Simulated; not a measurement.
## How far is PAW off for Ag?

```
CELL_PARAMETERS angstrom
2.97961 0.00000 0.00000
-1.48981 2.58042 0.00000
0.00000 0.00000 4.79387
ATOMIC_POSITIONS crystal
Ag 0.33333 0.66667 0.25000
Ag 0.66667 0.33333 0.75000
```

Atom numbers follow the list: Ag1, Ag2.

The cell is the one relaxed in the Materials Project (mp-10597), not relaxed further here; entries there can be hypothetical. The listed cell was then made from it by scaling, straining or moving an atom.

Levels of theory: DFT, r2SCAN, PAW with the program's default frozen-core files, scalar-relativistic; DFT, r2SCAN, all-electron PAW with datasets made for the crystal, scalar-relativistic; DFT, r2SCAN, all-electron LAPW, scalar-relativistic.

For PAW: a Γ-centred 13×13×7 k mesh, Fermi–Dirac smearing of 0.03 eV, cutoff 500 eV, no spin polarisation; the PAW files were made with PBE, and the program remakes their frozen cores for this functional. The crystal-made all-electron datasets (AE datasets) take a cutoff of 260 eV at this cell. LAPW targets a basis error of 0.5 meV/atom. The runs share mesh, smearing and spin set-up. Plane-wave (PAW) pressures include the program's estimate of the Pulay term.

Stress and pressure are positive in compression.

The change that made this cell: volume scaled by 1.06.

Spin–orbit coupling is left out, which moves gradients at and beside heavy atoms by some per cent and at worst by a factor of two.

In a metal, gradients converge slowly with the k mesh: the values move by tens of per cent from one mesh to another, at times in sign, so only the comparison on one mesh counts.

```tsv
quantity	PAW	AE datasets	LAPW
pressure (GPa)	-5.42	-5.35	-5.39
stress xx (GPa)	-6.29	-6.23	-6.27
stress zz (GPa)	-3.66	-3.59	-3.63
field gradient Vzz at Ag1 (10²¹ V/m²)	-0.73	-0.72	–
```

PAW's pressure differs from the LAPW value by -0.02 GPa.

Time and hardware: 3 timed runs behind this (inputs of 2 atoms) needed 6.8 to 26 s of wall time each, on one thread (processor not recorded). The program was a development build.
